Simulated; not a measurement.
Crystal: MnGe.

```xyz
8
Lattice="4.7250 0.0000 0.0000 0.0000 4.7250 0.0000 0.0000 0.0000 4.7250" Properties=species:S:1:pos:R:3 pbc="T T T"
Ge    0.7448    0.7448    0.7448
Ge    3.1073    1.6177    3.9802
Ge    3.9802    3.1073    1.6177
Ge    1.6177    3.9802    3.1073
Mn    4.0771    4.0771    4.0771
Mn    1.7146    3.0104    0.6479
Mn    0.6479    1.7146    3.0104
Mn    3.0104    0.6479    1.7146
```

The cell is a database's computed one.

Base run:

- Program: an electronic-structure code
- Functional: PBEsol
- Potentials or basis: built-in PAW
- Cutoff: 420 eV
- Density cutoff: 1680 eV
- k mesh: 6 × 6 × 6
- Occupations: fermi-dirac, width 0.05 eV
- Spin: collinear spin, ferromagnetic start
- Starting moments: [0.0, 0.0, 0.0, 0.0, 4.0, 4.0, 4.0, 4.0] μB

Its results: band gap on the k mesh none (metal or under the smearing width); pressure -4.3 GPa; net moment 7.70 μB per cell; site moments Ge -0.09; Mn +2.00 μB; largest force 0.071 eV/Å.

Q: The run is repeated on the same cell with these changes: functional from PBEsol to r2SCAN; cutoff from 420 eV to 500 eV; density cutoff from 1680 eV to 2000 eV. What comes out?

A: Band gap on the k mesh none (metal or under the smearing width); pressure 4.6 GPa; net moment 9.28 μB per cell; site moments Ge -0.16; Mn +2.57 μB; largest force 0.068 eV/Å.

Caveats: the PAW data sets come from PBE, with cores solved anew for the run's functional, which leaves a small shift of forces and pressure; the magnetic or orbital state may not be the lowest (some runs).

Not every run made on this cell is shown here.

Wall times with 8 atoms in the input: PBEsol band structure, 37 s on 4 threads of Intel Xeon Platinum 8488C (Sapphire Rapids); r2SCAN band structure, 2.1 min on 4 threads of Intel Xeon at 2.5 GHz (Skylake/Cascade Lake). Launch command: `dft run input.yaml --threads 4 --pin off --max-ram 11264MiB --backend cpu --events-out ev --progress --plain --runs-dir out`. Each time covers all that its run computed. The hosts were shared, and the program was a development build.
